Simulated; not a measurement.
Structure: a 6-atom cell of H4NBr started from a crystallographic database with hydrogen sites as listed, at its r2SCAN+rVV10 minimum. The symmetry is P-43m (No. 215, cubic); conventional cell a = 3.986 Å, 10.55 Å³ an atom. Around H lie 1 N at 1.03 Å and 1 Br at 2.42 Å; around Br lie 4 H at 2.42 Å; around N lie 4 H at 1.03 Å.

3 runs of the program on this cell differ in the functional (and in the settings that go with it). Levels are in eV from each run's valence top; v1 is the last filled band, c1 the first empty one.

Run A, mean stress +0.9 GPa (compression positive):

| point | v2 | v1 | c1 | c2 |
| --- | --- | --- | --- | --- |
| Γ | -0.08 | -0.08 | 6.20 | 8.83 |
| X | -0.22 | -0.22 | 9.19 | 10.43 |
| M | -1.16 | 0.00 | 7.61 | 8.62 |
| R | -1.59 | -1.59 | 9.98 | 9.98 |

Run B, mean stress -0.4 GPa (compression positive):

| point | v2 | v1 | c1 | c2 |
| --- | --- | --- | --- | --- |
| Γ | -0.08 | -0.08 | 6.54 | 9.13 |
| X | -0.22 | -0.22 | 9.60 | 10.79 |
| M | -1.16 | 0.00 | 7.90 | 9.03 |
| R | -1.61 | -1.61 | 10.35 | 10.35 |

Run C, mean stress +0.4 GPa (compression positive):

| point | v2 | v1 | c1 | c2 |
| --- | --- | --- | --- | --- |
| Γ | -0.08 | -0.08 | 3.98 | 6.63 |
| X | -0.22 | -0.22 | 6.83 | 8.06 |
| M | -1.06 | 0.00 | 5.43 | 6.35 |
| R | -1.52 | -1.52 | 7.67 | 7.67 |

Question: Match the runs to LDA, PBE0, r2SCAN0.

Answer: A is PBE0, B is r2SCAN0, C is LDA. In order of the gap: LDA 3.98, PBE0 6.20, r2SCAN0 6.54 eV.

The values are computed, spin-unpolarised, and not measurements.

Spin-orbit coupling is left out.

The program warns that its thresholds are loose for a hybrid's stress.

The meshes of the hybrids are coarse, so their gaps aren't converged to the digits shown.

Time and hardware: 6 timed runs behind this (inputs of 6 atoms) needed 0.89 to 12 s of wall time each (median 6.6 s), on 2 threads of AMD EPYC 7R13 (Zen 3), plus one NVIDIA H100 GPU for 2 of the runs. Among them: LDA single point, 0.89 s on 2 threads; PBE band structure, 1.5 s on 2 threads; PBE0 single point, 11 s on one NVIDIA H100 GPU, with 2 threads; r2SCAN0 single point, 12 s on one NVIDIA H100 GPU, with 2 threads. The times give a sense of scale, and aren't a controlled comparison. The hosts were shared, so the times are rough. The program was a development build.
